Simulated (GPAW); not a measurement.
Set up this calculation in GPAW 26.7.0, as an ASE script.

| Quantity | Value |
| --- | --- |
| Task | relaxation of cell and atoms |
| Functional | PBEsol |
| Potentials or basis | PAW data sets generated in the run's folder for this functional |
| Cutoff | 800 eV |
| Basis | pw |
| k mesh | 9 × 9 × 3 |
| Occupations | fermi-dirac, width 0.05 eV |
| Spin | no spin polarisation |
| Target pressure | 2 GPa |
| Maxiter | 150 |
| Optimizer | BFGS |
| Fmax | 0.02 eV/Å |
| Max steps | 60 |
| Target pressure | 2 GPa |
| Convergence | density=1e-05 forces=0.0001 |

The system is BN.

```xyz
4
Lattice="2.4982 0.0000 0.0000 -1.2491 2.1635 0.0000 0.0000 0.0000 6.6357" Properties=species:S:1:pos:R:3 pbc="T T T"
N     1.2491    0.7212    1.6589
N     0.0000    1.4424    4.9768
B     1.2491    0.7212    4.9768
B     0.0000    1.4424    1.6589
```

One way to write it, as run:

run.py

```python
from ase import Atoms
from ase.filters import FrechetCellFilter
from ase.io import write
from ase.optimize import BFGS
from ase.units import GPa
from gpaw import GPAW, PW, setup_paths

setup_paths.insert(0, '.')

atoms = Atoms(['N', 'N', 'B', 'B'],
              cell=[[2.49824, 0.0, 0.0],
                    [-1.24912, 2.1635393048, 0.0],
                    [0.0, 0.0, 6.6357]],
              scaled_positions=[[0.6666666667, 0.3333333333, 0.25],
                                [0.3333333333, 0.6666666667, 0.75],
                                [0.6666666667, 0.3333333333, 0.75],
                                [0.3333333333, 0.6666666667, 0.25]],
              pbc=True)

calc = GPAW(mode=PW(800),
            xc='PBEsol',
            kpts={'size': (9, 9, 3), 'gamma': True},
            occupations={'name': 'fermi-dirac', 'width': 0.05},
            nbands=18,
            convergence={'density': 1e-05, 'forces': 0.0001},
            maxiter=150,
            txt='gpaw.txt')
atoms.calc = calc
opt = BFGS(FrechetCellFilter(atoms, scalar_pressure=2 * GPa), trajectory='relax.traj', logfile='-')
done = opt.run(fmax=0.02, steps=60)
calc.write('gs.gpw')
write('result.traj', atoms)
print('Converged:', done)
print('Cell:', atoms.cell.cellpar().round(4))
print('Volume:', round(atoms.get_volume(), 4))
print(atoms.get_scaled_positions().round(5))
```

Potentials or basis: PAW data sets generated in the run's folder for this functional, pw.

The run is started by

```sh
$ gpaw-setup -f PBEsol B N
$ OMP_NUM_THREADS=1 python run.py
```

Results of the run:

```yaml
Relaxed_volume: 8.45 Å³/atom
Relaxed_cell: a = 2.499 Å, b = 2.499 Å, c = 6.250 Å, α = 90.00°, β = 90.00°, γ = 120.00°
Space_group_after_relaxing_to_0.05_Å: P6_3/mmc (No. 194)
Energy_change_on_relaxing_the_enthalpy_is_what_falls: +5.9 meV/atom
Ionic_steps: 6
Pressure_after_relaxing: 2.0 GPa
Largest_force_after_relaxing: 0.006 eV/Å
Band_gap_on_the_k_mesh: 4.25 eV, indirect (least direct gap 4.43 eV)
```

Caveat: the real-space grid changes only in steps as the cell moves; an odd mesh through Γ misses points on the zone boundary, where band edges often lie; this functional lacks dispersion, which binds the layers, so the pressure and a relaxed spacing across them are unreliable.

Run time: 120 s on 1 thread of Arm Neoverse V1, with other jobs on the host, peak memory 0.22 GiB.
